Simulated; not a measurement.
Strain response of ZrO$_{2}$

Level of theory: DFT r2SCAN, scalar-relativistic, plane waves, PAW. (500 eV cutoff, 6×6×6 k-mesh, Gaussian smearing of 0.02 eV, no spin polarisation)

Reference structure (relaxed):

```
Zr O
1.0
     3.60135    0.00000    0.00000
     0.00000    3.60135    0.00000
     0.00000    0.00000    5.22797
Zr O
2 4
Direct
  0.00000 0.00000 0.00000
  0.50000 0.50000 0.50000
  0.00000 0.50000 0.30321
  0.00000 0.50000 0.80321
  0.50000 0.00000 0.69679
  0.50000 0.00000 0.19679
```

Deformation: shear that moves c along a by the strain times its height over the a-b plane, the cell held and the atoms relaxed, all within the symmetry that the strain leaves. Energies are extrapolated to zero smearing. Stress is positive in compression, on the Cartesian axes of the cell above. Gaps are generalised Kohn–Sham gaps over the whole zone.

```
strain (%)  ΔE (meV/atom) a (Å) b (Å) c (Å)  σxx (GPa)  σyy (GPa)  σzz (GPa)  σyz (GPa)  σxz (GPa)  σxy (GPa) gap (eV)
      +0.0            0.0  3.601  3.601  5.228       0.00       0.00       0.00       0.00       0.00       0.00      4.60
      +1.5            0.2  3.601  3.601  5.229       0.12       0.01       0.08       0.00      -0.41       0.00      4.60
      +3.0            0.9  3.601  3.601  5.230       0.50       0.06       0.32       0.00      -0.79       0.00      4.61
      +4.5            1.9  3.601  3.601  5.233       1.13       0.14       0.70       0.00      -1.14       0.00      4.62
      +6.0            3.2  3.601  3.601  5.237       1.96       0.26       1.23       0.00      -1.44       0.00      4.63
      +9.0            6.8  3.601  3.601  5.249       4.18       0.50       2.54       0.00      -1.88       0.00      4.66
```

This form isn't the usual stable structure of the compound.

Cost: 12 of the runs behind this (inputs of 6 atoms) took 14 s to 4 min of wall time each (median 1.9 min), on one thread of AMD EPYC 7R43 (Zen 3) or Intel Xeon at 2.5 GHz (Skylake/Cascade Lake). For example: r2SCAN single point, 14 s; r2SCAN relaxation (5 runs), 3 to 4 min each. Launch command: `dft run input.yaml --threads 1 --pin off --max-ram 2560MiB --backend cpu --events-out ev --progress --plain --runs-dir out`. Each time covers all that its run computed. The hosts were shared, and the program was a development build.
